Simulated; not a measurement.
## How the functional moves the response of GaP (F-43m) (PBEsol, r²SCAN and LDA)

```
CELL_PARAMETERS angstrom
0.00000 2.71926 2.71926
2.71926 0.00000 2.71926
2.71926 2.71926 0.00000
ATOMIC_POSITIONS crystal
Ga 0.00000 0.00000 0.00000
P 0.75000 0.75000 0.75000
```

This cell (20.11 Å³ an atom) was relaxed by PAW under PBEsol, and each functional gets its own cell relaxed so. Quantity: Kohn-Sham band edges (generalised Kohn-Sham for r²SCAN; the gap between refined extrema, the direct gap on the fine mesh).

Runs: (1) PBEsol, all-electron LAPW, scalar-relativistic; k mesh 8×8×8, fixed occupations, basis error target 1 meV/atom. (2) r²SCAN, all-electron LAPW, scalar-relativistic; k mesh 8×8×8, fixed occupations, basis error target 1 meV/atom. (3) LDA, all-electron LAPW, scalar-relativistic; k mesh 8×8×8, fixed occupations, basis error target 1 meV/atom.

Under PBEsol: gap = 1.45 eV, least direct gap = 1.80 eV, electron conductivity mass = 0.306 mₑ, ε∞ without local fields (PAW) = 11.26.

Q: Which way does r²SCAN move the volume, and by how much?

A: a = 5.451 Å, 20.24 Å³ an atom: 0.7 % larger.

Q: What does r²SCAN give for these quantities?

A: 

```tsv
quantity	PBEsol	r²SCAN	change
gap	1.45 eV	1.85 eV	+27 %
least direct gap	1.80 eV	2.36 eV	+31 %
electron conductivity mass	0.306 mₑ	0.305 mₑ	under 1 %
ε∞ without local fields (PAW)	11.26	9.55	-15 %
```

Q: Which way does LDA move the volume, and by how much?

A: a = 5.391 Å, 19.59 Å³ an atom: 2.6 % smaller.

Q: What does LDA give for these quantities?

A: 

| quantity | PBEsol | LDA | change |
| --- | --- | --- | --- |
| gap | 1.45 eV | 1.38 eV | -5 % |
| least direct gap | 1.80 eV | 1.88 eV | +4 % |
| electron conductivity mass | 0.306 mₑ | 0.302 mₑ | -1 % |
| ε∞ without local fields (PAW) | 11.26 | 11.34 | under 1 % |

Limits of these numbers: no spin-orbit coupling on heavy atoms; semilocal gaps are low, and light masses and ε∞ follow the gap.

Run times: 9 timed runs behind this (inputs of 2 atoms) took 15 to 57 s of wall time each (median 34 s), on one thread of Arm Neoverse V1 or Arm Neoverse V2. For example: PBEsol band structure (2 runs), 33 to 48 s each; LDA band structure (2 runs), 34 to 47 s each; r2SCAN band structure (2 runs), 50 to 57 s each. Launch command: `dft run input.yaml --threads 1 --pin off --max-ram 3072MiB --backend cpu --events-out ev --progress --plain --runs-dir out`. Each time covers all that its run computed. The hosts were shared, so the times are rough. The program was a development build.
